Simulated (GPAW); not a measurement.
# TePd (P6_3/mmc) in GPAW: single point with PBE

Aim: the single point of TePd with PBE.

Everything below comes from runs of GPAW 26.7.0. Logs are shortened: lines on timing, memory, paths and dates and some standing lists are left out, and cuts for length are marked. The log counts tension as positive stress, the text compression.

**1. The structure**

The structure is hexagonal, space group P6_3/mmc (No. 194). The conventional cell has a = 4.152 Å, b = 4.152 Å, c = 5.672 Å, α = 90.00°, β = 90.00°, γ = 120.00°. Te (site symmetry -6m2) is surrounded by 6 Pd at 2.79 Å. Pd (site symmetry -3m) is surrounded by 6 Te at 2.79 Å and 2 Pd at 2.84 Å.

**2. Single point, PBE**

File run.py:

```python
from ase.dft.bandgap import bandgap
from ase.io import read, write
from ase.units import GPa
from gpaw import GPAW, PW

atoms = read('TePd.cif')

calc = GPAW(mode=PW(340),
            xc='PBE',
            kpts={'size': (5, 5, 4), 'gamma': True},
            occupations={'name': 'fermi-dirac', 'width': 0.05},
            nbands=39,
            convergence={'density': 1e-05, 'energy': 1e-05},
            maxiter=100,
            txt='gpaw.txt')
atoms.calc = calc
energy = atoms.get_potential_energy()
forces = atoms.get_forces()
stress = atoms.get_stress()
calc.write('gs.gpw')
write('result.traj', atoms)
print(f'Energy: {energy:.6f} eV')
print('Forces (eV/A):')
print(forces.round(4))
print('Stress (GPa):', (stress / GPa).round(3))
print('Fermi level:', round(calc.get_fermi_level(), 4), 'eV')
print(f'Gap: {bandgap(calc)[0]:.4f} eV, direct: {bandgap(calc, direct=True)[0]:.4f} eV')
```

File TePd.cif:

```cif
data_TePd
_cell_length_a 4.15210000
_cell_length_b 4.15210000
_cell_length_c 5.67190000
_cell_angle_alpha 90.00000000
_cell_angle_beta 90.00000000
_cell_angle_gamma 120.00000000
_space_group_name_H-M_alt 'P1'
_space_group_name_Hall 'P 1'
_space_group_IT_number 1
loop_
_space_group_symop_operation_xyz
'x,y,z'
loop_
_atom_site_label
_atom_site_type_symbol
_atom_site_symmetry_multiplicity
_atom_site_Wyckoff_symbol
_atom_site_fract_x
_atom_site_fract_y
_atom_site_fract_z
_atom_site_occupancy
Te1 Te 1 a 0.6666666667 0.3333333333 0.7500000000 1
Te2 Te 1 a 0.3333333333 0.6666666667 0.2500000000 1
Pd1 Pd 1 a 0.0000000000 0.0000000000 0.5000000000 1
Pd2 Pd 1 a 0.0000000000 0.0000000000 0.0000000000 1
```

Potentials or basis: GPAW PAW data sets (gpaw-data 1.2.1), pw.

On the command line:

```
OMP_NUM_THREADS=1 python run.py
```

gpaw.txt:

```text
__  _  _
 | _ |_)|_||  |
 |__||  | ||/\| - 26.7.0

Input parameters:
  mode=PW(ecut=340.0),
  convergence={'density': 1e-05, 'energy': 1e-05},
  kpts=MonkhorstPack(size=(5, 5, 4), gamma=True),
  maxiter=100,
  nbands=39,
  occupations=Occupations(name='fermi-dirac', width=0.05),
  xc=XC(name='PBE')

Diagonalizing LCAO Hamiltonian
Converting LCAO to pw mode

             Te

       PdTe

       Pd

Atoms  # Å, Bohr magnetons
|   | symbol |         x |        y |        z |    initial magnetic moments |
|---|--------|-----------|----------|----------|-----------------------------|
| 0 |     Te |  2.076050 | 1.198608 | 4.253925 | ( 0.0000,  0.0000,  0.0000) |
| 1 |     Te | -0.000000 | 2.397216 | 1.417975 | ( 0.0000,  0.0000,  0.0000) |
| 2 |     Pd |  0.000000 | 0.000000 | 2.835950 | ( 0.0000,  0.0000,  0.0000) |
| 3 |     Pd |  0.000000 | 0.000000 | 0.000000 | ( 0.0000,  0.0000,  0.0000) |

Unit cell  # Å
| periodic |         x |        y |        z |  lengths |     angles |
|----------|-----------|----------|----------|----------|------------|
|      yes |  4.152100 | 0.000000 | 0.000000 | 4.152100 |  90.000000 |
|      yes | -2.076050 | 3.595824 | 0.000000 | 4.152100 |  90.000000 |
|      yes |  0.000000 | 0.000000 | 5.671900 | 5.671900 | 120.000000 |

Number of symmetries: 12
Symmetry operations  # r_c * U_cc + t_c -> r_c
|    | kind |            matrix            |
|----|------|------------------------------|
|  0 |  σ   |  1, 1, 0,  0,-1, 0,  0, 0, 1 |
|  1 |  S6  |  1, 1, 0, -1, 0, 0,  0, 0,-1 |
|  2 |  E   |  1, 0, 0,  0, 1, 0,  0, 0, 1 |
|  3 |  C2  |  1, 0, 0, -1,-1, 0,  0, 0,-1 |
|  4 |  C2  |  0, 1, 0,  1, 0, 0,  0, 0,-1 |
|  5 |  C3  |  0, 1, 0, -1,-1, 0,  0, 0, 1 |
|  6 |  S6  |  0,-1, 0,  1, 1, 0,  0, 0,-1 |
|  7 |  σ   |  0,-1, 0, -1, 0, 0,  0, 0, 1 |
|  8 |  σ   | -1, 0, 0,  1, 1, 0,  0, 0, 1 |
|  9 |  i   | -1, 0, 0,  0,-1, 0,  0, 0,-1 |
| 10 |  C3  | -1,-1, 0,  1, 0, 0,  0, 0, 1 |
| 11 |  C2  | -1,-1, 0,  0, 1, 0,  0, 0,-1 |

BZ-sampling:
  Number of BZ points: 100
  Number of IBZ points: 17

  Monkhorst-Pack size: [5, 5, 4]
  Monkhorst-Pack shift: [0.0, 0.0, 0.125]

K-points  # in reciprocal-cell coordinates
|     |                                coordinates |     weight |
|-----|--------------------------------------------|------------|
|   0 | (  0.00000000,   0.00000000,   0.00000000) | 0.01000000 |
|   1 | (  0.00000000,   0.00000000,   0.25000000) | 0.02000000 |
|   2 | (  0.00000000,   0.00000000,   0.50000000) | 0.01000000 |
|   3 | (  0.20000000,   0.00000000,  -0.25000000) | 0.06000000 |
|   4 | (  0.20000000,   0.00000000,   0.00000000) | 0.06000000 |
|   5 | (  0.20000000,   0.00000000,   0.25000000) | 0.06000000 |
|   6 | (  0.20000000,   0.00000000,   0.50000000) | 0.06000000 |
|   7 | (  0.40000000,  -0.20000000,   0.00000000) | 0.06000000 |
|   8 | (  0.40000000,  -0.20000000,   0.25000000) | 0.12000000 |
|   9 | (  0.40000000,  -0.20000000,   0.50000000) | 0.06000000 |
| ... |                                            |            |
|  16 | (  0.40000000,   0.40000000,   0.50000000) | 0.06000000 |

Plane wave coefficients: 1229
Cutoff: 340.0 eV

Spin-components: 1 (collinear spins)
Bands:           39
Projectors:      22
Spin-degeneracy: 2
Datatype:        complex128

Parallelization:
  kpt:    1
  domain: 1
  band:   1

Density:
  Valence electrons: 44.0
  Components: 1
  Grid points: [18 18 25]
  Charge: 0.0  # |e|

Potential:
  Grid points: [18 18 25]

species:
  Te:
    name:    Tellurium
    Z:       52.0
    valence: 6
    core:    46
    charge:  0.0  # [|e|]
    compensation charges:
      type: gauss
      rc: 0.36  # [Å]
      lmax: 2
    cutoffs:
      filter: 2.09  # [Å]
      core: 3.17  # [Å]
    projectors
    | kind |    occ | energy [eV] | rcut [Å] |
    |------|--------|-------------|----------|
    |   5s |  2.000 |     -15.089 |    1.180 |
    |   5p |  4.000 |      -5.955 |    1.196 |
    |    s |        |      12.123 |    1.180 |
    |    p |        |      21.256 |    1.196 |
    |    d |        |       0.000 |    1.238 |

    Using partial waves for Te as LCAO basis

  Pd:
    name:    Palladium
    Z:       46.0
    valence: 16
    core:    30
    charge:  0.0  # [|e|]
    compensation charges:
      type: gauss
      rc: 0.38  # [Å]
      lmax: 2
    cutoffs:
      filter: 2.38  # [Å]
      core: 2.28  # [Å]
    projectors
    | kind |    occ | energy [eV] | rcut [Å] |
    |------|--------|-------------|----------|
    |   5s |  0.000 |      -3.315 |    1.228 |
    |   4p |  6.000 |     -51.209 |    1.360 |
    |   5p |  0.000 |      -0.314 |    1.360 |
    |   4d | 10.000 |      -4.047 |    1.228 |
    |    s |        |      23.896 |    1.228 |
    |    d |        |      23.165 |    1.228 |

    Using partial waves for Pd as LCAO basis

Reference energy: -644036.348304  # eV

eigensolver:
  PPCG
  Converge bands: occupied
  niter=2

density mixing:
  MSR1-Mixer
  Pratt-step length: 0.05
  Maximum mixing coefficient: 0.75
  Old densities: 10
  SVD Regularization: 0.005
  Good broyden scale: 1.0
  Trust region scale: 1.0
  Backstep threshold: 4.0
  History deletion threshold: 6.0
  Fourier metric: weight=20.0, sigma=0.015

occupation numbers:
  Fermi-Dirac:
    width: 0.0500  # eV

poisson solver:
  ecut: 2720.0  # eV

xc functional:
  name: PBE with 2 nearest neighbor stencil

convergence criteria:
- Maximum integral of absolute [dens]ity change: 1e-05 electrons / valence electron
- Maximum [total energy] change in last 3 cyles: 1e-05 eV / valence electron
- Maximum integral of absolute [eigenst]ate change: 4e-08 eV^2 / valence electron
maximum number of iterations: 100

SCF iterations
|iter     | |      energy | eigst |  dens |
|---------|-|-------------|-------|-------|
|iter:   1| |  -18.298507 | +0.56 |       |
|iter:   2| |  -17.254529 | -1.26 | -0.97 |
|iter:   3| |  -15.514724 | -0.70 | -1.04 |
|iter:   4| |  -15.217745 | -1.87 | -1.58 |
|iter:   5| |  -15.206867 | -3.22 | -1.93 |
|iter:   6| |  -15.201344 | -3.78 | -2.42 |
|iter:   7| |  -15.200665 | -4.50 | -2.74 |
|iter:   8| |  -15.200633 | -5.37 | -3.17 |
|iter:   9| |  -15.200634c| -6.98 | -3.90 |
|iter:  10| |  -15.200633c| -7.88c| -4.28 |
|iter:  11| |  -15.200633c| -8.37c| -5.15c|

Converged in 11 steps
Energy contributions relative to reference atoms: (reference = -644036.348304)

Energy contributions:
  Kinetic:          16.036891
  Coulomb:         -22.248697
  Zero:             -0.017265
  External:          0.000000
  Xc:               -8.963559
  Entropy:          -0.016007
  Spinorbit:         0.000000
  ----------------------------
  Free energy:     -15.208637
  Extrapolated:    -15.200633

dipole moment: (-12.242852, -21.205242, -16.724205)  # |e|*Ang

Fermi level: 8.974
Eigenvalues  # (at kpt = [0.000, 0.000, 0.000])
| band index |      eig [eV] | occ [0-2] |
|------------|---------------|-----------|
|          0 |       -41.570 |     2.000 |
|        ... |               |           |
|         13 |         5.265 |     2.000 |
|         14 |         5.721 |     2.000 |
|         15 |         5.721 |     2.000 |
|         16 |         6.772 |     2.000 |
|         17 |         6.772 |     2.000 |
|         18 |         7.847 |     2.000 |
[... 8 lines left out ...]
|         27 |        14.190 |     0.000 |
|         28 |        17.164 |     0.000 |
|        ... |               |           |
|         38 |        20.919 |     0.000 |

No gap
No difference between direct/indirect transitions

Forces  # eV/Ang
|       x |        y |        z |
|---------|----------|----------|
| 0.00000 | -0.00000 | -0.00029 |  # Te   0
| 0.00000 |  0.00000 |  0.00029 |  # Te   1
| 0.00000 |  0.00000 |  0.00000 |  # Pd   2
| 0.00000 |  0.00000 |  0.00000 |  # Pd   3

Stress tensor  # eV/Ang^3
|         x |         y |         z |
|-----------|-----------|-----------|
| -0.008664 |  0.000000 |  0.000000 |
|  0.000000 | -0.008664 |  0.000000 |
|  0.000000 |  0.000000 | -0.006677 |

# Writing to gs.gpw (mode='')
```

stdout:

```text
Energy: -15.200633 eV
Forces (eV/A):
[[ 0.     -0.     -0.0003]
 [ 0.      0.      0.0003]
 [ 0.      0.      0.    ]
 [ 0.      0.      0.    ]]
Stress (GPa): [-1.388 -1.388 -1.07   0.     0.     0.   ]
Fermi level: 8.9744 eV
Gap: 0.0000 eV, direct: 0.0000 eV
```

Wall time 21 s (1 thread of Arm Neoverse V1, shared host); peak memory 0.15 GiB.

These settings aren't checked as converged: the numbers below hold their error.

Results:

* Free energy: -15.2086 eV
* Pressure: 1.3 GPa
* Band gap on the k mesh: none (metal or under the smearing width)

Caveat: the cutoff is short for stress and forces, so pressures can be off by a GPa or more.
